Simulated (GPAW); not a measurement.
# MnPt3 (Pm-3m) in GPAW: settings compared

One crystal, MnPt3, is run at these levels: PBEsol, LDA; tasks: band structure.

Everything below comes from runs of GPAW 26.7.0. Logs are shortened: lines on timing, memory, paths and dates and some standing lists are left out, and cuts for length are marked. The log counts tension as positive stress, the text compression.

## Step 1: The crystal as given

The structure is cubic, space group Pm-3m (No. 221). Conventional cell: a = 3.900 Å, b = 3.900 Å, c = 3.900 Å, α = 90.00°, β = 90.00°, γ = 90.00°. Pt (site symmetry 4/mmm) is surrounded by 8 Pt at 2.76 Å and 4 Mn at 2.76 Å. Mn (site symmetry m-3m) has 12 Pt at 2.76 Å as nearest neighbours.

## Step 2: Band structure, PBEsol, collinear spin, ferromagnetic start

Contents of run.py:

```python
from ase import Atoms
from ase.dft.bandgap import bandgap
from ase.io import write
from ase.units import GPa
from gpaw import GPAW, PW, setup_paths

setup_paths.insert(0, '.')

atoms = Atoms(['Pt', 'Pt', 'Pt', 'Mn'],
              cell=[[3.9, 0.0, 0.0],
                    [0.0, 3.9, 0.0],
                    [0.0, 0.0, 3.9]],
              scaled_positions=[[0.5, 0.5, 0.0],
                                [0.5, 0.0, 0.5],
                                [0.0, 0.5, 0.5],
                                [0.0, 0.0, 0.0]],
              pbc=True)
atoms.set_initial_magnetic_moments([0.0, 0.0, 0.0, 4.0])

calc = GPAW(mode=PW(600),
            xc='PBEsol',
            kpts={'size': (6, 6, 6), 'gamma': True},
            occupations={'name': 'fermi-dirac', 'width': 0.05},
            nbands=54,
            convergence={'density': 1e-05, 'energy': 1e-05},
            maxiter=150,
            txt='gpaw.txt')
atoms.calc = calc
energy = atoms.get_potential_energy()
forces = atoms.get_forces()
stress = atoms.get_stress()
calc.write('gs.gpw')
write('result.traj', atoms)
print(f'Energy: {energy:.6f} eV')
print('Forces (eV/A):')
print(forces.round(4))
print('Stress (GPa):', (stress / GPa).round(3))
print('Moments:', calc.get_magnetic_moments().round(3))
print('Fermi level:', round(calc.get_fermi_level(), 4), 'eV')
print(f'Gap: {bandgap(calc)[0]:.4f} eV, direct: {bandgap(calc, direct=True)[0]:.4f} eV')

path = atoms.cell.bandpath('GXMGRX,MR', npoints=100, eps=1e-4)
bs_calc = calc.fixed_density(kpts=path, symmetry='off', nbands=73,
                             convergence={'bands': 'CBM+6.0', 'eigenstates': 1e-6}, txt='bands.txt')
bs = bs_calc.band_structure()
bs.write('bs.json')
print(f'Gap on the path: {bandgap(bs_calc)[0]:.4f} eV')
```

Potentials or basis: PAW data sets generated in the run's folder for this functional, pw.

The run is started by

```bash
$ gpaw-setup -f PBEsol Mn Pt
$ OMP_NUM_THREADS=1 python run.py
```

gpaw.txt:

```text
__  _  _
 | _ |_)|_||  |
 |__||  | ||/\| - 26.7.0

Input parameters:
  mode=PW(ecut=600.0),
  convergence={'density': 1e-05, 'energy': 1e-05},
  kpts=MonkhorstPack(size=(6, 6, 6), gamma=True),
  maxiter=150,
  nbands=54,
  occupations=Occupations(name='fermi-dirac', width=0.05),
  xc=XC(name='PBEsol')

Diagonalizing LCAO Hamiltonian
Converting LCAO to pw mode
   .---------.
  /|         |
 * |         |
 | |         |
 |Pt         |
 | .--Pt-----.
 |/    Pt   /
 Mn--------*

Atoms  # Å, Bohr magnetons
|   | symbol |        x |        y |        z |    initial magnetic moments |
|---|--------|----------|----------|----------|-----------------------------|
| 0 |     Pt | 1.950000 | 1.950000 | 0.000000 | ( 0.0000,  0.0000,  0.0000) |
| 1 |     Pt | 1.950000 | 0.000000 | 1.950000 | ( 0.0000,  0.0000,  0.0000) |
| 2 |     Pt | 0.000000 | 1.950000 | 1.950000 | ( 0.0000,  0.0000,  0.0000) |
| 3 |     Mn | 0.000000 | 0.000000 | 0.000000 | ( 0.0000,  0.0000,  4.0000) |

Unit cell  # Å
| periodic |        x |        y |        z |  lengths |    angles |
|----------|----------|----------|----------|----------|-----------|
|      yes | 3.900000 | 0.000000 | 0.000000 | 3.900000 | 90.000000 |
|      yes | 0.000000 | 3.900000 | 0.000000 | 3.900000 | 90.000000 |
|      yes | 0.000000 | 0.000000 | 3.900000 | 3.900000 | 90.000000 |

Number of symmetries: 48
Symmetry operations  # r_c * U_cc + t_c -> r_c
|    | kind |            matrix            |
|----|------|------------------------------|
|  0 |  E   |  1, 0, 0,  0, 1, 0,  0, 0, 1 |
|  1 |  σ   |  1, 0, 0,  0, 1, 0,  0, 0,-1 |
|  2 |  σ   |  1, 0, 0,  0, 0, 1,  0, 1, 0 |
|  3 |  C4  |  1, 0, 0,  0, 0, 1,  0,-1, 0 |
|  4 |  C4  |  1, 0, 0,  0, 0,-1,  0, 1, 0 |
|  5 |  σ   |  1, 0, 0,  0, 0,-1,  0,-1, 0 |
|  6 |  σ   |  1, 0, 0,  0,-1, 0,  0, 0, 1 |
|  7 |  C2  |  1, 0, 0,  0,-1, 0,  0, 0,-1 |
|  8 |  σ   |  0, 1, 0,  1, 0, 0,  0, 0, 1 |
|  9 |  C2  |  0, 1, 0,  1, 0, 0,  0, 0,-1 |
| 10 |  C3  |  0, 1, 0,  0, 0, 1,  1, 0, 0 |
| 11 |  S6  |  0, 1, 0,  0, 0, 1, -1, 0, 0 |
| 12 |  S6  |  0, 1, 0,  0, 0,-1,  1, 0, 0 |
| 13 |  C3  |  0, 1, 0,  0, 0,-1, -1, 0, 0 |
| 14 |  C4  |  0, 1, 0, -1, 0, 0,  0, 0, 1 |
| 15 |  S4  |  0, 1, 0, -1, 0, 0,  0, 0,-1 |
| 16 |  C3  |  0, 0, 1,  1, 0, 0,  0, 1, 0 |
| 17 |  S6  |  0, 0, 1,  1, 0, 0,  0,-1, 0 |
| 18 |  σ   |  0, 0, 1,  0, 1, 0,  1, 0, 0 |
| 19 |  C4  |  0, 0, 1,  0, 1, 0, -1, 0, 0 |
| 20 |  C2  |  0, 0, 1,  0,-1, 0,  1, 0, 0 |
| 21 |  S4  |  0, 0, 1,  0,-1, 0, -1, 0, 0 |
| 22 |  S6  |  0, 0, 1, -1, 0, 0,  0, 1, 0 |
| 23 |  C3  |  0, 0, 1, -1, 0, 0,  0,-1, 0 |
| 24 |  S6  |  0, 0,-1,  1, 0, 0,  0, 1, 0 |
| 25 |  C3  |  0, 0,-1,  1, 0, 0,  0,-1, 0 |
| 26 |  C4  |  0, 0,-1,  0, 1, 0,  1, 0, 0 |
| 27 |  σ   |  0, 0,-1,  0, 1, 0, -1, 0, 0 |
| 28 |  S4  |  0, 0,-1,  0,-1, 0,  1, 0, 0 |
| 29 |  C2  |  0, 0,-1,  0,-1, 0, -1, 0, 0 |
[... 125 lines left out ...]
  Pratt-step length: 0.05
  Maximum mixing coefficient: 0.75
  Old densities: 10
  SVD Regularization: 0.005
  Good broyden scale: 1.0
  Trust region scale: 1.0
  Backstep threshold: 4.0
  History deletion threshold: 6.0
  Fourier metric: weight=20.0, sigma=0.015

occupation numbers:
  Fermi-Dirac:
    width: 0.0500  # eV

poisson solver:
  ecut: 4800.0  # eV

xc functional:
  name: PBEsol with 2 nearest neighbor stencil

convergence criteria:
- Maximum integral of absolute [dens]ity change: 1e-05 electrons / valence electron
- Maximum [total energy] change in last 3 cyles: 1e-05 eV / valence electron
- Maximum integral of absolute [eigenst]ate change: 4e-08 eV^2 / valence electron
maximum number of iterations: 150

SCF iterations
|iter     | |      energy | eigst |  dens |  magmom |
|---------|-|-------------|-------|-------|---------|
|iter:   1| |  -37.272548 | +0.46 |       |  +4.0024|
|iter:   2| |  -34.890252 | -1.56 | -0.85 |  +3.9644|
|iter:   3| |  -34.191045 | -2.71 | -1.15 |  +3.9797|
|iter:   4| |  -33.552447 | -2.41 | -1.30 |  +3.9932|
|iter:   5| |  -33.430040 | -2.85 | -1.60 |  +3.9814|
|iter:   6| |  -33.417459 | -3.73 | -1.94 |  +3.9825|
|iter:   7| |  -33.422006 | -3.02 | -2.02 |  +4.0334|
|iter:   8| |  -33.419197 | -4.25 | -2.39 |  +4.0578|
|iter:   9| |  -33.419531 | -4.78 | -2.79 |  +4.0721|
|iter:  10| |  -33.419755c| -4.61 | -3.05 |  +4.1012|
|iter:  11| |  -33.419720c| -6.29 | -3.41 |  +4.1148|
|iter:  12| |  -33.419715c| -6.24 | -3.72 |  +4.1240|
|iter:  13| |  -33.419716c| -7.10 | -4.27 |  +4.1256|
|iter:  14| |  -33.419716c| -7.63c| -4.77 |  +4.1261|
|iter:  15| |  -33.419716c| -8.17c| -5.70c|  +4.1262|

Converged in 15 steps
Energy contributions relative to reference atoms: (reference = -1532190.085682)

Energy contributions:
  Kinetic:         -23.328017
  Coulomb:          17.560140
  Zero:             -1.494445
  External:          0.000000
  Xc:              -26.141816
  Entropy:          -0.031155
  Spinorbit:         0.000000
  ----------------------------
  Free energy:     -33.435293
  Extrapolated:    -33.419716

dipole moment: (-22.153526, -22.153526, -22.153526)  # |e|*Ang

Total magnetic moment: (0.000000, 0.000000, 4.126159)

Local magnetic moments
|        x |        y |        z |
|----------|----------|----------|
| 0.000000 | 0.000000 | 0.116733 |  # Pt   0
| 0.000000 | 0.000000 | 0.116733 |  # Pt   1
| 0.000000 | 0.000000 | 0.116733 |  # Pt   2
| 0.000000 | 0.000000 | 3.626586 |  # Mn   3

Fermi level: 11.010
Eigenvalues  # (at kpt = [0.000, 0.000, 0.000])
| band index |      eig [eV] | occ [0-1] |      eig [eV] | occ [0-1] |
|------------|---------------|-----------|---------------|-----------|
|          0 |       -69.710 |     1.000 |       -65.679 |     1.000 |
|        ... |               |           |               |           |
|         20 |         7.649 |     1.000 |         8.317 |     1.000 |
|         21 |         7.649 |     1.000 |         8.317 |     1.000 |
|         22 |         7.649 |     1.000 |         8.317 |     1.000 |
|         23 |         9.400 |     1.000 |        10.041 |     1.000 |
|         24 |         9.400 |     1.000 |        10.041 |     1.000 |
|         25 |        10.622 |     1.000 |        11.194 |     0.025 |
|         26 |        10.622 |     1.000 |        11.663 |     0.000 |
|         27 |        10.830 |     0.974 |        11.663 |     0.000 |
|         28 |        10.830 |     0.974 |        11.663 |     0.000 |
|         29 |        10.830 |     0.974 |        12.946 |     0.000 |
|         30 |        11.087 |     0.177 |        12.946 |     0.000 |
|         31 |        11.550 |     0.000 |        12.946 |     0.000 |
|         32 |        11.550 |     0.000 |        13.156 |     0.000 |
|         33 |        11.550 |     0.000 |        13.156 |     0.000 |
|         34 |        12.712 |     0.000 |        13.582 |     0.000 |
|        ... |               |           |               |           |
|         53 |        32.096 |     0.000 |        32.737 |     0.000 |

No gap
No difference between direct/indirect transitions

Forces  # eV/Ang
|        x |        y |        z |
|----------|----------|----------|
|  0.00000 | -0.00000 |  0.00000 |  # Pt   0
|  0.00000 |  0.00000 |  0.00000 |  # Pt   1
| -0.00000 |  0.00000 |  0.00000 |  # Pt   2
| -0.00000 |  0.00000 | -0.00000 |  # Mn   3

Stress tensor  # eV/Ang^3
|        x |        y |        z |
|----------|----------|----------|
| 0.027366 | 0.000000 | 0.000000 |
| 0.000000 | 0.027366 | 0.000000 |
| 0.000000 | 0.000000 | 0.027366 |

# Writing to gs.gpw (mode='')
```

stdout:

```text
Energy: -33.419716 eV
Forces (eV/A):
[[ 0. -0.  0.]
 [ 0.  0.  0.]
 [-0.  0.  0.]
 [-0.  0. -0.]]
Stress (GPa): [4.385 4.385 4.385 0.    0.    0.   ]
Moments: [0.117 0.117 0.117 3.627]
Fermi level: 11.0102 eV
Gap: 0.0000 eV, direct: 0.0000 eV
Gap on the path: 0.0000 eV
```

bands.txt:

```text
Diagonalizing LCAO Hamiltonian
Converting LCAO to pw mode
convergence criteria:
- Maximum integral of absolute [eigenst]ate change: 1e-06 eV^2 / valence electron
maximum number of iterations: 150

SCF iterations
|iter     | |      energy | eigst |  dens |  magmom |
[... 106 lines left out ...]
         [0.5       , 0.5       , 0.19230769],
         [0.5       , 0.5       , 0.23076923],
         [0.5       , 0.5       , 0.26923077],
         [0.5       , 0.5       , 0.30769231],
         [0.5       , 0.5       , 0.34615385],
         [0.5       , 0.5       , 0.38461538],
         [0.5       , 0.5       , 0.42307692],
         [0.5       , 0.5       , 0.46153846],
         [0.5       , 0.5       , 0.5       ]])),
  maxiter=150,
  nbands=73,
  occupations=Occupations(name='fermi-dirac', width=0.05),
  symmetry=Symmetry(point_group=False, time_reversal=False),
  xc=XC(name='PBEsol')
```

Run time: 6.7 min. Hardware: 1 thread of Arm Neoverse V2, shared host; peak memory 0.8 GiB.

Results:

| Item | Value |
| --- | --- |
| Free energy | -33.4353 eV |
| Pressure | -4.4 GPa |
| Band gap along the path | none (metal or under the smearing width) |
| Net moment | 4.13 μB per cell |
| Site moments | Pt +0.12; Mn +3.63 μB |

Levels at the corners of the path, in eV from the Fermi level:
Spin up:
```tsv
point	band 31	band 32	band 33	band 34	band 35	band 36
Γ	0.08	0.54	0.54	0.54	1.70	1.70
X	-1.81	-1.14	-0.80	-0.19	0.54	7.59
M	-1.65	-1.65	-1.56	0.77	1.54	1.93
Γ	0.08	0.54	0.54	0.54	1.70	1.70
R	-0.43	-0.38	-0.38	-0.38	0.09	0.09
X	-1.81	-1.14	-0.80	-0.19	0.54	7.59
M	-1.65	-1.65	-1.56	0.77	1.54	1.93
R	-0.43	-0.38	-0.38	-0.38	0.09	0.09
```
Spin down:
| point | band 25 | band 26 | band 27 | band 28 | band 29 | band 30 | band 31 | band 32 | band 33 | band 34 |
| --- | --- | --- | --- | --- | --- | --- | --- | --- | --- | --- |
| Γ | -0.97 | 0.18 | 0.65 | 0.65 | 0.65 | 1.94 | 1.94 | 1.94 | 2.15 | 2.15 |
| X | -2.49 | -1.97 | -1.97 | -1.83 | -0.71 | 0.66 | 0.86 | 0.86 | 1.40 | 1.68 |
| M | -2.45 | -2.45 | -2.45 | -1.63 | -1.47 | -1.25 | 1.19 | 1.19 | 1.44 | 2.08 |
| Γ | -0.97 | 0.18 | 0.65 | 0.65 | 0.65 | 1.94 | 1.94 | 1.94 | 2.15 | 2.15 |
| R | -2.03 | -0.42 | -0.37 | -0.37 | -0.37 | 0.20 | 0.20 | 0.20 | 1.90 | 1.90 |
| X | -2.49 | -1.97 | -1.97 | -1.83 | -0.71 | 0.66 | 0.86 | 0.86 | 1.40 | 1.68 |
| M | -2.45 | -2.45 | -2.45 | -1.63 | -1.47 | -1.25 | 1.19 | 1.19 | 1.44 | 2.08 |
| R | -2.03 | -0.42 | -0.37 | -0.37 | -0.37 | 0.20 | 0.20 | 0.20 | 1.90 | 1.90 |

Caveat: spin-orbit coupling is left out, which moves the levels of the heavy elements.

## Step 3: Band structure, LDA, collinear spin, ferromagnetic start

Changes to run.py since step 2:

```diff
@@ -4,5 +4,3 @@
 from ase.units import GPa
-from gpaw import GPAW, PW, setup_paths
-
-setup_paths.insert(0, '.')
+from gpaw import GPAW, PW
 
@@ -20,3 +18,3 @@
 calc = GPAW(mode=PW(600),
-            xc='PBEsol',
+            xc='LDA',
             kpts={'size': (6, 6, 6), 'gamma': True},
```

Potentials or basis: the program's PAW data sets (release 1.2.1) made for this functional, pw.

The run is started by

```bash
$ OMP_NUM_THREADS=1 python run.py
```

gpaw.txt:

```text
__  _  _
 | _ |_)|_||  |
 |__||  | ||/\| - 26.7.0

Input parameters:
  mode=PW(ecut=600.0),
  convergence={'density': 1e-05, 'energy': 1e-05},
  kpts=MonkhorstPack(size=(6, 6, 6), gamma=True),
  maxiter=150,
  nbands=54,
  occupations=Occupations(name='fermi-dirac', width=0.05),
  xc=XC(name='LDA')

Diagonalizing LCAO Hamiltonian
Converting LCAO to pw mode
   .---------.
  /|         |
 * |         |
 | |         |
 |Pt         |
 | .--Pt-----.
 |/    Pt   /
 Mn--------*

Atoms  # Å, Bohr magnetons
|   | symbol |        x |        y |        z |    initial magnetic moments |
[... 246 lines left out ...]
| band index |      eig [eV] | occ [0-1] |      eig [eV] | occ [0-1] |
|------------|---------------|-----------|---------------|-----------|
|          0 |       -69.355 |     1.000 |       -65.526 |     1.000 |
|        ... |               |           |               |           |
|         20 |         7.478 |     1.000 |         8.100 |     1.000 |
|         21 |         7.478 |     1.000 |         8.100 |     1.000 |
|         22 |         7.478 |     1.000 |         8.100 |     1.000 |
|         23 |         9.257 |     1.000 |         9.834 |     1.000 |
|         24 |         9.257 |     1.000 |         9.834 |     1.000 |
|         25 |        10.477 |     0.999 |        10.989 |     0.026 |
|         26 |        10.477 |     0.999 |        11.445 |     0.000 |
|         27 |        10.702 |     0.895 |        11.445 |     0.000 |
|         28 |        10.702 |     0.895 |        11.445 |     0.000 |
|         29 |        10.702 |     0.895 |        12.793 |     0.000 |
|         30 |        10.893 |     0.156 |        12.793 |     0.000 |
|         31 |        11.350 |     0.000 |        12.793 |     0.000 |
|         32 |        11.350 |     0.000 |        12.794 |     0.000 |
|         33 |        11.350 |     0.000 |        12.794 |     0.000 |
|         34 |        12.536 |     0.000 |        13.242 |     0.000 |
|        ... |               |           |               |           |
|         53 |        31.988 |     0.000 |        32.651 |     0.000 |

No gap
No difference between direct/indirect transitions

Forces  # eV/Ang
|        x |        y |       z |
|----------|----------|---------|
| -0.00000 | -0.00000 | 0.00000 |  # Pt   0
|  0.00000 |  0.00000 | 0.00000 |  # Pt   1
|  0.00000 |  0.00000 | 0.00000 |  # Pt   2
|  0.00000 |  0.00000 | 0.00000 |  # Mn   3

Stress tensor  # eV/Ang^3
|         x |         y |        z |
|-----------|-----------|----------|
|  0.068355 | -0.000000 | 0.000000 |
| -0.000000 |  0.068355 | 0.000000 |
|  0.000000 |  0.000000 | 0.068355 |

# Writing to gs.gpw (mode='')
```

Run time: 6.6 min. Hardware: 1 thread of Arm Neoverse V2, shared host; peak memory 0.8 GiB.

Results:

| Quantity | Value |
| --- | --- |
| Free energy | -35.3513 eV |
| Pressure | -11.0 GPa |
| Band gap along the path | none (metal or under the smearing width) |
| Net moment | 4.06 μB per cell |
| Site moments | Pt +0.12; Mn +3.54 μB |

Levels at the corners of the path, in eV from the Fermi level:
Spin up:
| point | band 31 | band 32 | band 33 | band 34 | band 35 | band 36 |
| --- | --- | --- | --- | --- | --- | --- |
| Γ | 0.08 | 0.54 | 0.54 | 0.54 | 1.73 | 1.73 |
| X | -1.71 | -1.05 | -0.79 | -0.12 | 0.54 | 7.56 |
| M | -1.57 | -1.57 | -1.56 | 0.83 | 1.60 | 1.93 |
| Γ | 0.08 | 0.54 | 0.54 | 0.54 | 1.73 | 1.73 |
| R | -0.36 | -0.35 | -0.32 | -0.32 | 0.09 | 0.09 |
| X | -1.71 | -1.05 | -0.79 | -0.12 | 0.54 | 7.56 |
| M | -1.57 | -1.57 | -1.56 | 0.83 | 1.60 | 1.93 |
| R | -0.36 | -0.35 | -0.32 | -0.32 | 0.09 | 0.09 |
Spin down:
| point | band 25 | band 26 | band 27 | band 28 | band 29 | band 30 | band 31 | band 32 | band 33 | band 34 |
| --- | --- | --- | --- | --- | --- | --- | --- | --- | --- | --- |
| Γ | -0.97 | 0.18 | 0.64 | 0.64 | 0.64 | 1.98 | 1.98 | 1.98 | 1.99 | 1.99 |
| X | -2.50 | -1.98 | -1.98 | -1.83 | -0.71 | 0.64 | 0.73 | 0.73 | 1.22 | 1.52 |
| M | -2.45 | -2.44 | -2.44 | -1.65 | -1.46 | -1.30 | 1.05 | 1.05 | 1.24 | 2.06 |
| Γ | -0.97 | 0.18 | 0.64 | 0.64 | 0.64 | 1.98 | 1.98 | 1.98 | 1.99 | 1.99 |
| R | -2.05 | -0.36 | -0.29 | -0.29 | -0.29 | 0.19 | 0.19 | 0.19 | 1.78 | 1.78 |
| X | -2.50 | -1.98 | -1.98 | -1.83 | -0.71 | 0.64 | 0.73 | 0.73 | 1.22 | 1.52 |
| M | -2.45 | -2.44 | -2.44 | -1.65 | -1.46 | -1.30 | 1.05 | 1.05 | 1.24 | 2.06 |
| R | -2.05 | -0.36 | -0.29 | -0.29 | -0.29 | 0.19 | 0.19 | 0.19 | 1.78 | 1.78 |

Caveat: spin-orbit coupling is left out, which moves the levels of the heavy elements.
